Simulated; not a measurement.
# CdTe, one cell by several methods

```
CELL_PARAMETERS angstrom
4.67092 0.00000 0.00000
-2.33546 4.04513 0.00000
0.00000 0.00000 10.49998
ATOMIC_POSITIONS crystal
Cd 0.00000 0.49363 0.66667
Cd 0.50637 0.50637 0.00000
Cd 0.49363 0.00000 0.33333
Te 0.00000 0.49712 0.16667
Te 0.50288 0.50288 0.50000
Te 0.49712 0.00000 0.83333
```

Atom numbers follow the list: Cd1, Cd2, Cd3, Te4, Te5, Te6.

Structure from Materials Project entry mp-1492 (possibly hypothetical), not relaxed further. The listed cell was then made from it by scaling, straining or moving an atom.

No spin–orbit coupling, which matters for the heavy atoms here.

Methods: DFT, PBEsol, PAW with the program's default frozen-core files, scalar-relativistic; DFT, PBEsol, all-electron PAW with datasets made for the crystal, scalar-relativistic; DFT, PBEsol, all-electron LAPW, scalar-relativistic.

For PAW: a Γ-centred 9×9×4 k mesh, Fermi–Dirac smearing of 0.03 eV, cutoff 420 eV, no spin polarisation; the PAW files were made with PBE, and the program remakes their frozen cores for this functional. The crystal-made all-electron datasets (AE datasets) take a cutoff of 240 eV at this cell. LAPW targets a basis error of 0.5 meV/atom. The runs share mesh, smearing and spin set-up. Plane-wave (PAW) pressures include the program's estimate of the Pulay term.

Stress and pressure are positive in compression.

The change that made this cell: equal xx and yy strain of +1 %.

Spin–orbit coupling is left out, which moves gradients at and beside heavy atoms by some per cent and at worst by a factor of two.

In a metal, gradients converge slowly with the k mesh: the values move by tens of per cent from one mesh to another, at times in sign, so only the comparison on one mesh counts.

```csv
quantity,PAW,AE datasets,LAPW
pressure (GPa),-3.29,-3.28,-3.28
stress xx (GPa),-3.24,-3.24,-3.24
stress zz (GPa),-3.37,-3.36,-3.36
"force on Te4, y (eV/Å)",0.013,0.013,0.013
field gradient Vzz at Cd1 (10²¹ V/m²),6.52,?,–
field gradient Vzz at Te4 (10²¹ V/m²),?,?,–
```

Fill in "AE datasets" for the row "field gradient Vzz at Te4 (10²¹ V/m²)".

-13.47.

What belongs in the row "field gradient Vzz at Cd1 (10²¹ V/m²)", column "AE datasets"?

6.62.

Fill in "PAW" for the row "field gradient Vzz at Te4 (10²¹ V/m²)".

-13.62.

Run times: 3 timed runs behind this (inputs of 6 atoms) took 36 s to 4 min of wall time each, on 2 threads of Arm Neoverse V1. Launch command: `dft run input.yaml --threads 2 --pin off --max-ram 8192MiB --backend cpu --events-out ev --progress --plain --runs-dir out`. The hosts were shared with other jobs. The program was a development build.
